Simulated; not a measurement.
Runs of the program on ZrO2. It takes space group P4_2/mnm (No. 136, tetragonal). Conventional cell: a = 4.868 Å, b = 4.868 Å, c = 3.259 Å, α = 90.00°, β = 90.00°, γ = 90.00°. Zr (site symmetry mmm) is surrounded by 6 O at 2.10 to 2.11 Å. O (site symmetry m2m) has 3 Zr at 2.10 to 2.11 Å as nearest neighbours. Measurements of this composition are mostly on another form, of space group No. 14.

```tsv
task	level	cutoff (eV)	basis error allowed	gap on the mesh (eV)	pressure (GPa)	largest force (eV/Å)
band structure	LDA	317	0.002 eV/atom	3.50	-7.3	0.10
single point	PBEsol	343	0.001 eV/atom	3.54	-2.8	0.06
band structure	r2SCAN	317	0.002 eV/atom	(a)	-0.2	(b)
band structure	PBEsol	317	0.002 eV/atom	3.54	-2.8	0.06
```

Alike in all rows: potentials or basis all-electron LAPW, scalar-relativistic; no spin polarisation; cell as given; k mesh 6 × 6 × 8; smearing fermi-dirac 0.05 eV.

**Question.** Fill in the values left out.

**Answer.** (a) 4.12; (b) 0.03.

A k mesh can miss the band edges, and the runs leave out spin-orbit coupling on Zr.

Not every run made on this cell is shown here.

Wall-clock times with 6 atoms in the input: PBEsol single point, 9.3 s; LDA band structure, 13 s; PBEsol band structure, 13 s; r2SCAN band structure, 14 s. They ran on 4 threads of AMD EPYC 9R45 (Zen 5) or Intel Xeon 6975P-C (Granite Rapids). Each time covers all that its run computed. The hosts were shared with other jobs. The program was a development build.
